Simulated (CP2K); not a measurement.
Runs of CP2K 2026.2 on TaSe2. The structure is trigonal, space group P-3m1 (No. 164). Conventional cell: a = 3.510 Å, b = 3.510 Å, c = 6.600 Å, α = 90.00°, β = 90.00°, γ = 120.00°. Ta (site symmetry -3m) is surrounded by 6 Se at 2.60 Å. Around Se (site symmetry 3m) lie 3 Ta at 2.60 Å. The cell is a database's computed one.

| task | level | potentials or basis | smearing | EPS_DEFAULT | NGRIDS | points a segment of the path (NPOINTS) | bands added on the path | CUTOFF of the grids | gap on the mesh (eV) | pressure (GPa) | largest force (eV/Å) |
| --- | --- | --- | --- | --- | --- | --- | --- | --- | --- | --- | --- |
| band structure | TB-mBJ | POTENTIAL_UZH Ta GTH-PBE-q13, Se GTH-PBE-q6; TZVP-MOLOPT-PBE-GTH basis | fermi-dirac 0.05 eV | 1.0E-10 | 4 | 8 | 6 | 675 Ry | none | - | - |
| band structure | r2SCAN | POTENTIAL_UZH Ta GTH-SCAN-q13, Se GTH-SCAN-q6; TZVP-MOLOPT-SCAN-GTH basis | fermi-dirac 0.0259 eV | 1.0E-9 | 5 | 6 | 2 | 675 Ry | none | (a) | 0.16 |
| single point | PBEsol | POTENTIAL_UZH Ta GTH-PBE-q13, Se GTH-PBE-q6; TZVP-MOLOPT-PBE-GTH basis | fermi-dirac 0.05 eV | 1.0E-10 | 5 | - | - | 450 Ry | none | -1.4 | 0.18 |
| band structure | PBEsol | POTENTIAL_UZH Ta GTH-PBE-q13, Se GTH-PBE-q6; TZVP-MOLOPT-PBE-GTH basis | fermi-dirac 0.0259 eV | 1.0E-9 | 5 | 6 | 4 | 450 Ry | none | -1.4 | 0.19 |

Alike in all rows: no spin polarisation; cell as given; k mesh 9 × 9 × 4.

Q: Estimate the missing entries.

A: (a) -1.3.

Caveats: the basis of atomic orbitals isn't converged, which shifts pressures, moduli and gaps; the potentials were made for another functional, which shifts forces and pressure (some runs); spin-orbit coupling is left out, which moves the levels of the heavy elements (some runs); this functional lacks dispersion, which binds the layers, so the pressure and a relaxed spacing across them are unreliable (some runs); this is a model potential without an energy functional, so only levels have meaning (some runs).

A k mesh can miss the band edges, and the runs leave out spin-orbit coupling on Se, Ta.

A gap of «none» marks a metal or a gap under the smearing width.

Wall time of the runs with 3 atoms in the input: PBEsol single point, 33 s; PBEsol band structure, 34 s; r2SCAN band structure, 80 s; TB-mBJ band structure, 3.2 min. They ran on one thread of Arm Neoverse V2 or Intel Xeon 6975P-C (Granite Rapids). Launch command of the longest: `OMP_NUM_THREADS=1 cp2k.psmp -i tase2_bands.inp -o tase2_bands.out`. This isn't a like-for-like benchmark. The hosts were shared with other jobs.
